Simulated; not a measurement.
# Cu3Sn: pressure against volume

Cu3Sn, Pmmn, a = 4.303 Å, b = 5.544 Å, c = 4.908 Å. The structure is a COD entry; whether it is the stable form wasn't checked. The program: PBE, PAW, 420 eV, Γ-centred 8×8×8 mesh on 8 atoms, Gaussian smearing 0.10 eV; no spin polarisation. Shape and atoms are relaxed at each volume; pressure is positive in compression.

```
V (Å³/atom) P (GPa)
     13.757     7.58
     14.196        ?
     14.635    -0.02
     15.074    -2.88
     15.513    -5.18
```

Take V0 = 14.635 Å³/atom, count pressures from its P0 = -0.02 GPa, fit the third-order Birch–Murnaghan form to the other rows, and predict the missing pressure.

With the Eulerian strain f = ½[(V0/V)^(2/3) − 1] and y = (P − P0)/[3f(1 + 2f)^(5/2)], the form is the line y = B0 + 1.5 B0 (B0′ − 4) f. Rows (f, y): 0.02105, 108.6; -0.00976, 102.6; -0.01905, 99.5. Means f = -0.002587, y = 103.57; Σ(Δf)² = 0.0008812, ΣΔfΔy = 0.1929; the slope is their ratio. y = 104.1 + 218.9 f GPa, so B0 = 104.1 GPa and B0′ = 4 + 2 × (218.9)/(3 × 104.1) = 5.40. At V = 14.196, f = 0.01026, y = 106.35 and P = 3.42 GPa. The run gave 3.43 GPa, so the fit is 0.01 GPa too low, within the rms miss on the fitted rows (0.02 GPa).

Time and hardware: 4 of the runs behind this (PBE fixed-volume relaxation; inputs of 8 atoms) needed 2.8 to 3.6 min of wall time each, on 2 threads of Arm Neoverse V2. Launch command: `dft run input.yaml --threads 2 --pin off --max-ram 5120MiB --backend cpu --events-out ev --progress --plain --runs-dir out`. The hosts were shared with other jobs. The program was a development build.
